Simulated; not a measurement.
Starting structure of a cell relaxation (symmetry kept):

Space group R3m:H (No. 160). a = 4.057 Å, b = 4.057 Å, c = 19.872 Å, α = 90.00°, β = 90.00°, γ = 120.00°
```json
{"atom": "Al", "site": "3a", "symmetry": "3m", "x": "0.0000", "y": "0.0000", "z": "0.0003"}
{"atom": "Ga", "site": "3a", "symmetry": "3m", "x": "0.3333", "y": "0.6667", "z": "0.1665"}
{"atom": "As", "site": "3a", "symmetry": "3m", "x": "0.6667", "y": "0.3333", "z": "0.2087"}
{"atom": "As", "site": "3a", "symmetry": "3m", "x": "0.3333", "y": "0.6667", "z": "0.0412"}
```

Theory: DFT PBE+D3(BJ), scalar-relativistic, plane waves, PAW.

Cutoff 420 eV; k points 12×12×12 on the computed 4-atom cell (Γ-centred); Gaussian smearing, width 0.02 eV; no spin polarisation.

**Question.** What does it relax to?

**Answer.** The volume decreases by 0.81 Å³/atom to 22.79 Å³/atom, and the energy falls by 5.9 meV/atom. Final structure:
```
CELL_PARAMETERS angstrom
2.00512 1.15766 6.54652
-2.00512 1.15766 6.54652
0.00000 -2.31531 6.54652
ATOMIC_POSITIONS crystal
Al 0.99973 0.99973 0.99973
Ga 0.50016 0.50016 0.50016
As 0.12468 0.12468 0.12468
As 0.62543 0.62543 0.62543
```

Course of the relaxation (steps run on the plane waves of an earlier cell, and the basis is chosen afresh near the end, so energy and pressure can step there; trial steps that raised the energy were taken back; energies are free energies):

```
step E − E_final (meV/atom) largest force component (eV/Å) P (GPa) V (Å³/atom)
   1                     5.9                           0.002    -2.27        23.61
   2                    -0.1                           0.002    -0.18        22.86
   3                    -0.1                           0.001     0.01        22.79
   4                     0.0                           0.001     0.01        22.79
```

Cost: 1 run of about 0.88 core-minutes, on AMD EPYC 9R45 (Zen 5) (shared hosts).